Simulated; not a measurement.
## Cu3SbS4: settings compared

The command:

```bash
dft run input.yaml --threads 1 --pin off --max-ram 2560MiB --backend cpu --events-out ev --progress --plain --runs-dir out
```

The input file (plane waves):

```yaml
crystal:
  lattice:
    - [-2.72710473, 2.72710473, 5.45420946]
    - [2.72710473, -2.72710473, 5.45420946]
    - [2.72710473, 2.72710473, -5.45420946]
  atoms:
    - { symbol: Sb, position: [0.0, 0.0, 0.0] }
    - { symbol: S, position: [0.375, 0.375, 0.5] }
    - { symbol: S, position: [0.625, 0.125, 0.0] }
    - { symbol: S, position: [0.875, 0.875, 0.5] }
    - { symbol: S, position: [0.125, 0.625, 0.0] }
    - { symbol: Cu, position: [0.75, 0.25, 0.5] }
    - { symbol: Cu, position: [0.25, 0.75, 0.5] }
    - { symbol: Cu, position: [0.5, 0.5, 0.0] }
  symmetry: { tolerance: 0.0003 }
kpoints:
  mp_grid: { grid: [5, 5, 5], shift: [0, 0, 0] }
magnetization:
  spin_polarized: false
scf:
  occupations: { method: fermi_dirac }
hamiltonian:
  pseudopotentials: { kind: paw }
  xc: r2scan
basis:
  ecutwfc: 500
output:
  forces: true
  stress: true
  eigenvalues: true
```

Origin of the cell: a database entry, scaled a little.

The smearing width isn't typed, so it takes its default of 0.1 eV.

Output of this run (shortened):

```
SCF iter   1: F=—  HF=-30018.425307 eV  Δρ=2.88e-2  dr2=9.30e-1  dr2_τ=2.79e-2  defer=17
SCF iter   2: F=—  HF=-30018.461753 eV  Δρ=2.30e-2  dr2=5.05e-1  dr2_τ=6.64e-3  defer=51
SCF iter   3: F=—  HF=-30018.324217 eV  Δρ=6.56e-3  dr2=5.45e-2  dr2_τ=3.12e-4  defer=51
SCF iter   4: F=—  HF=-30018.314884 eV  Δρ=1.48e-3  dr2=2.04e-3  dr2_τ=2.75e-5  defer=30
SCF iter   5: F=—  HF=-30018.315782 eV  Δρ=1.54e-3  dr2=2.62e-3  dr2_τ=1.44e-5  defer=13
SCF iter   6: F=—  HF=-30018.315402 eV  Δρ=5.98e-4  dr2=4.51e-4  dr2_τ=4.18e-6  defer=13
SCF iter   7: F=—  HF=-30018.315355 eV  Δρ=3.21e-4  dr2=1.28e-4  dr2_τ=9.14e-7  defer=13
SCF iter   8: F=—  HF=-30018.315346 eV  Δρ=8.12e-5  dr2=9.25e-6  dr2_τ=5.12e-8  defer=13
SCF iter   9: F=—  HF=-30018.315296 eV  Δρ=8.46e-6  dr2=1.72e-7  dr2_τ=2.18e-9  defer=13
SCF iter  10: F=-30018.315296 eV  HF=-30018.315296 eV  Δρ=2.24e-6  dr2=1.17e-8  dr2_τ=1.51e-10
SCF 1 converged in 10 iterations: F = -30018.315296 eV  dr2 = 1.17e-8
SCF converged after 10 iterations
Free energy (F): -30018.315296 eV
Harris-Foulkes:  -30018.315296 eV  (|F-HF|=3.66e-9)
Internal energy: -30018.302682 eV  (E = F + TS)
E sigma→0 (E₀):  -30018.308989 eV
Entropy (-TS):   -0.012615 eV (-1.577 meV/atom)
Fermi energy:    8.288729 eV
--- Per-component energies (eV) ---
  E_band       = -1799.718090
  E_kinetic    = 1529.863728
  E_local      = -19292.318267  (includes V_loc(G=0)·N_el)
  E_nonlocal   = 1696.636853
  E_hartree    = 8557.631102
  E_xc         = -738.907187
  E_vxc        = -844.133158  (∫ρ·V_xc dr)
  E_paw        = -12104.170850  (= ΣΔE_a)
  E_vpaw       = -2055.224716  (= ΣTr[D̂ρ^β])
  E_aug_tail   = 0.000458  (compensation charges beyond the density's cutoff)
  E_vtau       = 50.208129  (kinetic-family band-sum trace: ∫τ·v_τ [+ j·A + Jᵃ·Aᵃ] dr)
  E_ewald      = -9666.202165
  E_core_change = -0.836354  (= ΣΔE_core)
  E_smearing   = -0.012615  (= −TS)
  Σ components = -30018.315296   (vs F -30018.315296, Δ=0.00e0)
--- Forces (eV/Å), atoms counted from 1 ---
  atom   1  Sb     0.000000    -0.000000     0.000000
[… 2 lines left out …]
  atom   4  S     -0.564833    -0.564833     0.736614
  atom   5  S     -0.564833     0.564833    -0.736614
  atom   6  Cu     0.000000     0.000000     0.000000
  atom   7  Cu     0.000000    -0.000000     0.000000
  atom   8  Cu     0.000000    -0.000000    -0.000000
  max |Σ_I F_I| component: 2.22e-16 eV/Å
--- Stress (GPa, compression-positive) ---
       -1.809434      -0.000000       0.000000
       -0.000000      -1.809434      -0.000000
        0.000000       0.000000      -1.711491
  P = ⅓ Tr σ = -1.7768 GPa (-17.768 kbar)
```

The same input was run again with these changes:

1. `kpoints.mp_grid.grid` [5, 5, 5] → [2, 2, 2]
2. `kpoints.mp_grid.grid` [5, 5, 5] → [8, 8, 8]; `scf.eigensolver.kind` default → davidson; `hamiltonian.xc` r2scan → lda
3. `hamiltonian.xc` r2scan → lda; `kpoints.mp_grid.grid` [5, 5, 5] → [3, 3, 3]; `basis.ecutwfc` 500 → "250 eV"
4. `hamiltonian.hubbard` default → { sites: [{ species: Cu, l: d, u_eff: 8.0 }], double_counting: amf }; `hamiltonian.xc` r2scan → pbe

```csv
run,end,SCF iterations,P (GPa),max force component (eV/Å),moment (μB),ΔE(σ→0) (meV/atom)
base,converged,10,-1.78,0.737,–,0
1,converged,9,-1.45,0.722,–,20.66
2,converged,11,-5.41,0.914,–,–
3,converged,10,-4.15,0.775,–,–
4,converged,11,0.59,0.872,–,–
```

Energies are compared only where functional, datasets, charge and starting cell are the same.

Not properties of the system: run 1 (too coarse or loose: `kpoints.mp_grid.grid` = [2, 2, 2]), run 3 (too coarse or loose: `kpoints.mp_grid.grid` = [3, 3, 3], `basis.ecutwfc` = "250 eV").

Caveats of the base run: no moments, though an odd count or open d shells may carry them; no spin-orbit coupling, though heavy elements are present; the k mesh is coarse if the cell is a metal.

Run 3: the cutoff lies below the datasets' advice.

The base run ran for 45 s of wall time on 1 CPU thread(s) of a shared host, from the program's own first density.
